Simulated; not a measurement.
Crystal: BiClO.

```xyz
6
Lattice="3.8855 0.0000 0.0000 0.0000 3.8855 0.0000 0.0000 0.0000 7.3489" Properties=species:S:1:pos:R:3 pbc="T T T"
Bi    0.0000    1.9428    4.9308
Bi    1.9428    0.0000    2.4181
Cl    1.9428    0.0000    6.2671
Cl    0.0000    1.9428    1.0818
O     1.9428    1.9428    3.6745
O     0.0000    0.0000    3.6745
```

| Property | Result |
| --- | --- |
| Program | unnamed code |
| Task | relaxation of cell and atoms |
| Functional | revPBE |
| Dispersion | D4 |
| Potentials or basis | built-in PAW |
| Cutoff | 420 eV (not typed: the program's choice for these potentials) |
| k mesh | 7 × 7 × 4 |
| Occupations | fermi-dirac, width 0.05 eV |
| Spin | no spin polarisation |

At the start: volume 18.49 Å³/atom.

Where does the relaxation end?

It ends after 5 steps and the volume is 18.59 Å³/atom (+0.5 %); space group P4/nmm (No. 129, to 0.05 Å).

The path:
```
step  energy change (eV)  largest force (eV/Å)  volume (Å³)
   1              0.0000                0.3831       110.95
   2             -0.0041                0.3408       112.15
   3             -0.0110                0.0287       111.98
   4             -0.0122                0.0094       111.52
   5             -0.0132                0.0094       111.52
```

Final structure:
```xyz
6
Lattice="3.9089 0.0000 0.0000 0.0000 3.9089 0.0000 0.0000 0.0000 7.2985" Properties=species:S:1:pos:R:3 pbc="T T T"
Bi    0.0000    1.9545    4.9184
Bi    1.9545    0.0000    2.3801
Cl    1.9545    0.0000    6.2385
Cl    0.0000    1.9545    1.0600
O     1.9545    1.9545    3.6492
O     0.0000    0.0000    3.6492
```

The cell as given is a measured one (18.49 Å³/atom); revPBE+D4 puts the equilibrium volume +0.5 % from it, thermal expansion not counted.

Caveat: the plane-wave basis is chosen anew once the cell has moved, so the energies of steps on either side of that aren't comparable; the PAW data sets come from PBE, with cores solved anew for the run's functional, which leaves a small shift of forces and pressure.

Timing: the revPBE+D4 cell relaxation behind this (6 atoms in its input) took 19 s on 2 threads of Arm Neoverse V1, with a peak memory of 0.44 GiB. The command was `dft run input.yaml --threads 2 --pin off --max-ram 5632MiB --backend cpu --events-out ev --progress --plain --runs-dir out`. The host was shared with other jobs. The program was a development build.
